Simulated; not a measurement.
## AlGaN2: how the axes shrink under pressure

AlGaN2, P3m1, a = 3.172 Å, c = 5.143 Å. The structure is a Materials Project entry; whether it is the stable form wasn't checked. The program: PBE, PAW, 420 eV, Γ-centred 12×12×6 mesh on 4 atoms, Gaussian smearing 0.02 eV; no spin polarisation. Cell and atoms are relaxed at each pressure, and no other structure is tried, so the rows at high pressure may lie past a change of phase. y = 100 ln(c/c0) with c0 = 5.1428 Å, so nearly a change in per cent. The pressures are the targets, met within 0.07 GPa.

```tsv
P (GPa)	y	100 ln(a/a0)
-3.0	?	?
0.0	0.00	0.00
3.0	-0.55	-0.52
8.0	-1.39	-1.32
15.0	-2.44	-2.31
30.0	-4.37	-4.12
60.0	-7.42	-6.88
```

Question: Fit y = c1 P + c2 P² to the other rows, give the linear compressibility along c, and predict the missing y.

Answer: Least squares on the rows shown. y = −0.1723 P + 0.0008141 P². The linear compressibility along c is −c1/100 = 1.72 per TPa, against 1.64 along a from the same fit to the last column (its missing entry is 0.56): the crystal is about as stiff along both at low pressure. The runs next to zero pressure give 1.88 and 1.79, so a parabola over the whole range misstates the start. With a term in P³ added, the coefficient of P becomes -0.1854, 8 % more, which shows how far this figure hangs on the form. At P = -3.0 the fit asked for gives 0.52. The run gave 0.59, so the fit is 0.07 too low, within twice the rms miss on the fitted rows (0.05).

Time and hardware: 13 of the runs behind this (inputs of 4 atoms) took 9.6 to 45 s of wall time each (median 23 s), on one thread of Arm Neoverse V2 or Intel Xeon Platinum 8375C (Ice Lake). Among them: PBE cell relaxation, 36 s. Launch command: `dft run input.yaml --threads 1 --pin off --max-ram 2560MiB --backend cpu --events-out ev --progress --plain --runs-dir out`. The hosts were shared, so the times are rough. The program was a development build.
